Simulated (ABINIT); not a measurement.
# RuN (F-43m) in ABINIT: convergence with cutoff

Aim: find how far cutoff must go before the results for RuN settle, at LDA. This setting moves, with any that are tied to it; all else stays.

Program: ABINIT 10.8.3 (patched build). These are calculated values, not measurements. Logs are shortened: lines on timing, memory, paths and dates and some standing lists are left out, and cuts for length are marked. The log counts tension as positive stress, the text compression.

### 1 Starting point

It takes space group F-43m (No. 216, cubic). Conventional cell: a = 4.564 Å, b = 4.564 Å, c = 4.564 Å, α = 90.00°, β = 90.00°, γ = 90.00°. Ru (site symmetry -43m) is surrounded by 4 N at 1.98 Å. N (site symmetry -43m) is surrounded by 4 Ru at 1.98 Å.

The cell comes from a database or a generator and needn't be the stable form of this composition.

### 2 With cutoff 10.5 Ha

run.abi reads:

```
pp_dirpath "./"
pseudos "Ru.LDA_PW-JTH.xml, N.LDA_PW-JTH.xml"

acell 6.0989570792 6.0989570792 6.0989570792
rprim
     0.0000000000     0.7071067812     0.7071067812
     0.7071067812     0.0000000000     0.7071067812
     0.7071067812     0.7071067812     0.0000000000
ntypat 2
znucl 44 7
natom 2
typat 1 2
xred
     0.0000000000     0.0000000000     0.0000000000
     0.2500000000     0.2500000000     0.2500000000

ecut 285.719556 eV
pawecutdg 63.6

kptopt 1
ngkpt 10 10 10
nshiftk 1
shiftk 0.0 0.0 0.0

ixc 7

nband 15
occopt 6
tsmear 0.00367493

nstep 100
tolvrs 1.0e-9

iomode 3
prtwf 0
prtden 0
prteig 0
prtebands 0
```

Potentials or basis: JTH PAW LDA v2.0.

Started as:

```bash
> abinit run.abi > log 2>&1
```

run.abo:

```text
.Version 10.8.3 of ABINIT
 Symmetries : space group F-4 3 m (#216); Bravais cF (face-center cubic)
================================================================================
 Values of the parameters that define the memory need of the present run
     intxc =       0    ionmov =       0      iscf =      17    lmnmax =      18
     lnmax =       6     mgfft =      18  mpssoang =       3    mqgrid =    3001
     natom =       2  nloc_mem =       2    nspden =       1   nspinor =       1
    nsppol =       1      nsym =      24    n1xccc =       1    ntypat =       2
    occopt =       6   xclevel =       1
       mpw =         274          nfft =        5832          nkpt =          47
 PAW method is used; the additional fine FFT grid is defined by:
   mgfftf=        45    nfftf =     91125
================================================================================
================================================================================

--------------------------------------------------------------------------------
------------- Echo of variables that govern the present computation ------------
--------------------------------------------------------------------------------
 -outvars: echo values of preprocessed input variables --------
            acell      6.0989570792E+00  6.0989570792E+00  6.0989570792E+00 Bohr
              amu      1.01070000E+02  1.40067400E+01
             ecut      1.05000000E+01 Hartree
              ixc           7
         kptrlatt       10    0    0      0   10    0      0    0   10
          kptrlen      6.09895708E+01
            natom           2
            nband          15
            ngfft          18      18      18
          ngfftdg          45      45      45
             nkpt          47
            nstep         100
             nsym          24
           ntypat           2
           occopt           6
        pawecutdg      6.36000000E+01 Hartree
           prtden           0
        prtebands           0
           prteig           0
            prtwf           0
            rprim      0.0000000000E+00  7.0710678120E-01  7.0710678120E-01
                       7.0710678120E-01  0.0000000000E+00  7.0710678120E-01
                       7.0710678120E-01  7.0710678120E-01  0.0000000000E+00
          spgroup         216
           tolvrs      1.00000000E-09
           tsmear      3.67493000E-03 Hartree
            typat      1  2
           useylm           1
           xangst      0.0000000000E+00  0.0000000000E+00  0.0000000000E+00
                       1.1410684992E+00  1.1410684992E+00  1.1410684992E+00
            xcart      0.0000000000E+00  0.0000000000E+00  0.0000000000E+00
                       2.1563069545E+00  2.1563069545E+00  2.1563069545E+00
             xred      0.0000000000E+00  0.0000000000E+00  0.0000000000E+00
                       2.5000000000E-01  2.5000000000E-01  2.5000000000E-01
            znucl       44.00000    7.00000

================================================================================

 chkinp: Checking input parameters for consistency.

================================================================================
[... 123 lines left out ...]
       0.250000000000      0.250000000000      0.250000000000
 rms dE/dt=  4.7600E-29; max dE/dt=  6.7316E-29; dE/dt below (all hartree)
    1       0.000000000000      0.000000000000     -0.000000000000
    2       0.000000000000     -0.000000000000     -0.000000000000

 cartesian coordinates (angstrom) at end:
    1      0.00000000000000     0.00000000000000     0.00000000000000
    2      1.14106849924573     1.14106849924573     1.14106849924573

 cartesian forces (hartree/bohr) at end:
    1     -0.00000000000000     0.00000000000000     0.00000000000000
    2      0.00000000000000    -0.00000000000000     0.00000000000000
 frms,max,avg= 5.0378235E-30 7.8045626E-30   0.000E+00  0.000E+00  0.000E+00 h/b

 cartesian forces (eV/Angstrom) at end:
    1     -0.00000000000000     0.00000000000000     0.00000000000000
    2      0.00000000000000    -0.00000000000000     0.00000000000000
 frms,max,avg= 2.5905530E-28 4.0132675E-28   0.000E+00  0.000E+00  0.000E+00 e/A
 length scales=  6.098957079200  6.098957079200  6.098957079200 bohr
              =  3.227429094399  3.227429094399  3.227429094399 angstroms
 Fermi (or HOMO) energy (hartree) =   0.38105   Average Vxc (hartree)=  -0.44974
 Eigenvalues (hartree) for nkpt=  47  k points:
 kpt#   1, nband= 15, wtk=  0.00100, kpt=  0.0000  0.0000  0.0000 (reduced coord)
  -2.30235   -1.20043   -1.20043   -1.20043   -0.25074    0.12526    0.12526    0.12526
   0.32273    0.32273    0.41651    0.54747    0.54747    0.54747    0.91622
      occupation numbers for kpt#   1
   2.00000    2.00000    2.00000    2.00000    2.00000    2.00000    2.00000    2.00000
   2.00000    2.00000    0.00000    0.00000    0.00000    0.00000    0.00000
 prteigrs : prtvol=0 or 1, do not print more k-points.

--- !EnergyTerms
iteration_state     : {dtset: 1, }
comment             : Components of total free energy in Hartree
kinetic             :  1.71907110335936E+01
hartree             :  2.08303250327066E+01
xc                  : -6.51888389263508E+00
Ewald energy        : -8.21228162281376E+01
psp_core            :  4.51773812175883E+00
local_psp           : -6.72112382154588E+01
PAW spherical_terms :  7.48496380634212E+00
internal            : -1.05829200341830E+02
'-kT*entropy'       : -3.64997725736003E-05
total_energy        : -1.05829236841603E+02
total_energy_eV     : -2.87976023981426E+03
...

--- !EnergyTermsDC
iteration_state     : {dtset: 1, }
comment             : '"Double-counting" decomposition of free energy'
band_energy         : -9.71123675351411E+00
Ewald energy        : -8.21228162281376E+01
psp_core            :  4.51773812175883E+00
xc_dc               : -1.91461348640929E+01
PAW spherical_terms :  6.33251099791872E-01
internal            : -1.05829198624194E+02
'-kT*entropy'       : -3.64997725736003E-05
total_energy_dc     : -1.05829235123966E+02
total_energy_dc_eV  : -2.87976019307499E+03
...

--- !EnergyTermsWithPAWCore
iteration_state     : {dtset: 1, }
comment             : 'Components of total free energy, including PAW core contributions'
Total energy        : -4.58092033940393E+03
Total energy DC     : -4.58092033768629E+03
Total energy (eV)   : -1.24653192717591E+05
Total energy DC (eV): -1.24653192670851E+05
...

 Cartesian components of stress tensor (hartree/bohr^3)
  sigma(1 1)=  2.54180206E-03  sigma(3 2)=  0.00000000E+00
  sigma(2 2)=  2.54180206E-03  sigma(3 1)=  0.00000000E+00
  sigma(3 3)=  2.54180206E-03  sigma(2 1)=  0.00000000E+00

-Cartesian components of stress tensor (GPa)         [Pressure= -7.4782E+01 GPa]
- sigma(1 1)=  7.47823985E+01  sigma(3 2)=  0.00000000E+00
- sigma(2 2)=  7.47823985E+01  sigma(3 1)=  0.00000000E+00
- sigma(3 3)=  7.47823985E+01  sigma(2 1)=  0.00000000E+00

== END DATASET(S) ==============================================================
================================================================================

 -outvars: echo values of variables after computation  --------
            acell      6.0989570792E+00  6.0989570792E+00  6.0989570792E+00 Bohr
           etotal     -1.0582923512E+02
            fcart     -7.8045626156E-30  3.9022813078E-30  1.4012984643E-45
                       7.8045626156E-30 -3.9022813078E-30  0.0000000000E+00
            rprim      0.0000000000E+00  7.0710678120E-01  7.0710678120E-01
                       7.0710678120E-01  0.0000000000E+00  7.0710678120E-01
                       7.0710678120E-01  7.0710678120E-01  0.0000000000E+00
           strten      2.5418020624E-03  2.5418020624E-03  2.5418020624E-03
                       0.0000000000E+00  0.0000000000E+00  0.0000000000E+00
           xangst      0.0000000000E+00  0.0000000000E+00  0.0000000000E+00
                       1.1410684992E+00  1.1410684992E+00  1.1410684992E+00
             xred      0.0000000000E+00  0.0000000000E+00  0.0000000000E+00
                       2.5000000000E-01  2.5000000000E-01  2.5000000000E-01
 Calculation completed.
```

Run time: 6.2 s. Hardware: 1 thread of Arm Neoverse V2, shared host; peak memory 0.09 GiB.

Results:

* Free energy: -2879.7602 eV
* Band gap on the k mesh: none (metal or under the smearing width)
* Valence electrons inside the program's atomic spheres: Ru 13.81; N 2.43

### 3 With cutoff 13 Ha

Changes to run.abi since step 2:

```diff
@@ -16,3 +16,3 @@
 
-ecut 285.719556 eV
+ecut 353.748021 eV
 pawecutdg 63.6
```

Potentials or basis: JTH PAW LDA v2.0.

Started as:

```bash
> abinit run.abi > log 2>&1
```

Wall time 8.1 s (1 thread of Arm Neoverse V2, shared host); peak memory 0.09 GiB.

The run converged. Its results:

| Property | Result |
| --- | --- |
| Free energy | -2881.8339 eV |
| Band gap on the k mesh | none (metal or under the smearing width) |
| Valence electrons inside the program's atomic spheres | Ru 13.80; N 2.48 |

### 4 With cutoff 15.5 Ha

Changes to run.abi since step 3:

```diff
@@ -16,3 +16,3 @@
 
-ecut 353.748021 eV
+ecut 421.776487 eV
 pawecutdg 63.6
```

Started as:

```bash
> abinit run.abi > log 2>&1
```

Run time: 13 s. Hardware: 1 thread of Arm Neoverse V2, shared host; peak memory 0.09 GiB.

Results (log left out):

```
Free energy                                           : -2882.6846 eV
Band gap on the k mesh                                : none (metal or under the smearing width)
Valence electrons inside the program's atomic spheres : Ru 13.79; N 2.50
```

### 5 With cutoff 18 Ha

Changes to run.abi since step 4:

```diff
@@ -16,3 +16,3 @@
 
-ecut 421.776487 eV
+ecut 489.804952 eV
 pawecutdg 63.6
```

Started as:

```bash
> abinit run.abi > log 2>&1
```

Run time: 13 s. Hardware: 1 thread of Arm Neoverse V2, shared host; peak memory 0.1 GiB.

It converged, with:

| Property | Result |
| --- | --- |
| Free energy | -2883.0638 eV |
| Band gap on the k mesh | none (metal or under the smearing width) |
| Valence electrons inside the program's atomic spheres | Ru 13.79; N 2.51 |

### 6 With cutoff 22 Ha

Changes to run.abi since step 5:

```diff
@@ -16,3 +16,3 @@
 
-ecut 489.804952 eV
+ecut 598.650497 eV
 pawecutdg 63.6
```

Potentials or basis: JTH PAW LDA v2.0.

Started as:

```bash
> abinit run.abi > log 2>&1
```

Wall time 20 s (1 thread of Arm Neoverse V2, shared host); peak memory 0.1 GiB.

The run converged. Its results:

```yaml
Free_energy: -2883.2484 eV
Band_gap_on_the_k_mesh: none (metal or under the smearing width)
Valence_electrons_inside_the_program's_atomic_spheres: Ru 13.79; N 2.51
```

### 7 With cutoff 26 Ha

Changes to run.abi since step 6:

```diff
@@ -16,3 +16,3 @@
 
-ecut 598.650497 eV
+ecut 707.496042 eV
 pawecutdg 63.6
```

Started as:

```bash
> abinit run.abi > log 2>&1
```

Wall time 24 s (1 thread of Arm Neoverse V2, shared host); peak memory 0.11 GiB.

Results (log left out):

| Quantity | Value |
| --- | --- |
| Free energy | -2883.2762 eV |
| Pressure | -17.9 GPa |
| Band gap on the k mesh | none (metal or under the smearing width) |
| Valence electrons inside the program's atomic spheres | Ru 13.79; N 2.50 |

### 8 With cutoff 30 Ha

Changes to run.abi since step 7:

```diff
@@ -16,3 +16,3 @@
 
-ecut 707.496042 eV
+ecut 816.341587 eV
 pawecutdg 63.6
```

Started as:

```bash
> abinit run.abi > log 2>&1
```

Run time: 27 s. Hardware: 1 thread of Arm Neoverse V2, shared host; peak memory 0.12 GiB.

It converged, with:

- Free energy: -2883.2791 eV
- Pressure: -17.8 GPa
- Band gap on the k mesh: none (metal or under the smearing width)
- Valence electrons inside the program's atomic spheres: Ru 13.79; N 2.50

### 9 With cutoff 35 Ha

Changes to run.abi since step 8:

```diff
@@ -16,3 +16,3 @@
 
-ecut 816.341587 eV
+ecut 952.398519 eV
 pawecutdg 63.6
```

Potentials or basis: JTH PAW LDA v2.0.

Started as:

```bash
> abinit run.abi > log 2>&1
```

It took 38 s on 1 thread of Arm Neoverse V2, shared host; peak memory 0.13 GiB.

Results (log left out):

```
Free energy                                           : -2883.2869 eV
Pressure                                              : -18.0 GPa
Band gap on the k mesh                                : none (metal or under the smearing width)
Valence electrons inside the program's atomic spheres : Ru 13.79; N 2.50
```

### 10 With cutoff 41.5 Ha

Changes to run.abi since step 9:

```diff
@@ -16,3 +16,3 @@
 
-ecut 952.398519 eV
+ecut 1129.272529 eV
 pawecutdg 63.6
```

Started as:

```bash
> abinit run.abi > log 2>&1
```

Wall time 48 s (1 thread of Arm Neoverse V2, shared host); peak memory 0.14 GiB.

The run converged. Its results:

| Quantity | Value |
| --- | --- |
| Free energy | -2883.2960 eV |
| Pressure | -17.9 GPa |
| Band gap on the k mesh | none (metal or under the smearing width) |
| Valence electrons inside the program's atomic spheres | Ru 13.79; N 2.50 |

### 11 Result

```csv
cutoff,energy less the tightest run (meV/atom),SCF cycles,CPU time (s),peak memory (GiB)
10.5 Ha,1767.91,14,6.2,0.09
13 Ha,731.07,15,8.1,0.09
15.5 Ha,305.71,16,13,0.09
18 Ha,116.11,14,13,0.1
22 Ha,23.81,15,20,0.1
26 Ha,9.89,15,24,0.11
30 Ha,8.45,14,27,0.12
35 Ha,4.56,14,38,0.13
41.5 Ha,0.00,16,48,0.14
```

Not settled before the last step: the energy (to 1 meV/atom). The tightest run that finished is the yardstick and may itself not be fully converged.

Caveats: so large a pressure means that the cell lies far from this level's equilibrium, or that cutoff or potentials fall short.
